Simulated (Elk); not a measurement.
LiHPd: Kohn–Sham core eigenvalues

```
Li H Pd
1.0
     2.77947    0.00000    0.00000
     0.00000    2.77947    0.00000
     0.00000    0.00000    3.90432
Li H Pd
1 1 1
Direct
  0.50000 0.50000 0.50000
  0.50000 0.50000 0.00000
  0.00000 0.00000 0.00000
```

Atoms are numbered in the order listed.

The cell is the one relaxed in the Materials Project (mp-1018133), not relaxed further here; entries there can be hypothetical.

Spin polarisation is left out, and whether a magnetic state lies lower isn't shown here.

Method: DFT, PBE, all-electron APW+lo, Dirac cores, scalar-relativistic bands in Elk 11.2.3 with local patches.

Settings: a Γ-centred 10×10×7 k mesh, Fermi–Dirac smearing of 0.0272 eV, R·Kmax = 8 on the mean sphere radius, lmax = 10, no spin polarisation; no run of a second program bears this one out, and levels, gaps and moments can depend on Elk's basis and start.

Levels are Kohn–Sham eigenvalues in eV below the Fermi level. Cores are solved by the Dirac equation on point nuclei, without Breit or QED terms; the bands are scalar-relativistic. These are initial-state values: measured binding energies are usually larger (except deep s levels of the heaviest atoms), while splittings and shifts carry over better.

Pd3 (sphere radius 2.20 bohr, 44.02 e inside): 1s 24152.8, 2s 3525.4, 2p1/2 3270.0, 2p3/2 3110.6, 3s 635.40, 3p1/2 534.59, 3p3/2 506.80, 3d3/2 328.38, 3d5/2 322.84

(1) What are the spin–orbit splittings of the core shells of Pd3?

Results:

(1) 2p 159.4 eV, 3p 27.8 eV, 3d 5.5 eV.

Run time: the Elk run behind this (3 atoms in its input) took 4.5 min on one thread (processor not recorded).
